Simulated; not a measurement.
CsH under changes of volume

One of the cells (32.401 Å³/atom); the others are scaled copies at fixed shape and fractional positions:

```
Cs H
1.0
     0.00000    3.18800    3.18800
     3.18800    0.00000    3.18800
     3.18800    3.18800    0.00000
Cs H
1 1
Direct
  0.00000 0.00000 0.00000
  0.50000 0.50000 0.50000
```

| Item | Value |
| --- | --- |
| Program | unnamed code |
| Functional | PBEsol |
| Potentials or basis | built-in PAW |
| Cutoff | 420 eV (not typed: the program's choice for these potentials) |
| k mesh | 7 × 7 × 7 |
| Occupations | fermi-dirac, width 0.05 eV |
| Spin | no spin polarisation |

```tsv
volume (Å³/atom)	energy over the lowest point (meV/atom)	pressure (GPa)	gap on the mesh (eV)
30.457	0.00	0.0	2.34
31.105	0.26	-0.2	2.36
31.753	1.32	-0.4	2.39
32.401	3.10	-0.5	2.41
33.049	5.53	-0.7	2.43
33.697	8.55	-0.8	2.45
34.345	?	?	?
```

What does the run at 34.345 Å³/atom give?

Energy over the lowest point 12.12 meV/atom; pressure -0.9 GPa; gap on the mesh 2.46 eV.

Worked out: A Birch-Murnaghan fit of order 3 (a polynomial in V^(-2/3)) to the other rows has its minimum at 30.58 Å³/atom with B0 = V·E''(V) = 10.1 GPa and B' = 3.8. It gives 12.10 meV/atom at 34.345 Å³/atom, against the run's 12.12, and -dE/dV = -0.9 GPa, against -0.9. A straight line through the other rows of the gap, of slope 1.1 eV per unit of ln V (its deformation potential), extrapolates to 2.47 eV, against the run's 2.46.

Energies are extrapolated to zero smearing.

Caveats: odd divisions of the mesh miss points on the zone boundary, where band edges often lie, so the gap on the mesh can be too wide; spin-orbit coupling is left out, which moves the levels of the heavy elements; the PAW data sets come from PBE, with cores solved anew for the run's functional, which leaves a small shift of forces and pressure.

A mesh can miss the band edges.

Run times: 7 timed runs behind this (PBEsol single point; inputs of 2 atoms) took 0.62 to 0.81 s of wall time each (median 0.74 s), on 2 threads of Arm Neoverse V2. Launch command: `dft run input.yaml --threads 2 --pin off --max-ram 5632MiB --backend cpu --events-out ev --progress --plain --runs-dir out`. The hosts were shared with other jobs. The program was a development build.
